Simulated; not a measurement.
**Zn under changes of volume**

One of the cells (15.169 Å³/atom); the others are scaled copies at fixed shape and fractional positions:

```
Zn
1.0
     0.00000    1.96478    1.96478
     1.96478    0.00000    1.96478
     1.96478    1.96478    0.00000
Zn
1
Cartesian
  0.0000 0.0000 0.0000
```

This isn't the form of Zn at room conditions, which is hcp.

* Program: an electronic-structure code
* Functional: r2SCAN
* Potentials or basis: all-electron LAPW, scalar-relativistic
* Cutoff: 240 eV (chosen from the basis error)
* Basis error allowed: 0.001 eV/atom
* k mesh: 12 × 12 × 12
* Occupations: fermi-dirac, width 0.05 eV
* Spin: no spin polarisation

```tsv
volume (Å³/atom)	energy over the lowest point (meV/atom)	pressure (GPa)
14.259	0.00	-0.1
14.563	1.95	-1.8
14.866	6.86	-3.3
15.169	?	?
15.473	24.21	-5.7
15.776	36.03	-6.7
16.080	49.59	-7.6
```

Question: What does the run at 15.169 Å³/atom give?

Answer: Energy over the lowest point 14.38 meV/atom; pressure -4.6 GPa.

Worked out: A Birch-Murnaghan fit of order 3 (a polynomial in V^(-2/3)) to the other rows has its minimum at 14.23 Å³/atom, just outside them, with B0 = V·E''(V) = 85 GPa and B' = 5.2. It gives 14.38 meV/atom at 15.169 Å³/atom, against the run's 14.38, and -dE/dV = -4.6 GPa, against -4.6.

Energies are extrapolated to zero smearing.

Cost: 6 timed runs behind this (r2SCAN single point) took 5.4 to 5.9 s of wall time each (median 5.8 s), on one thread of Arm Neoverse V1. Launch command: `dft run input.yaml --threads 1 --pin off --max-ram 3072MiB --backend cpu --events-out ev --progress --plain --runs-dir out`. The hosts were shared, and the program was a development build.
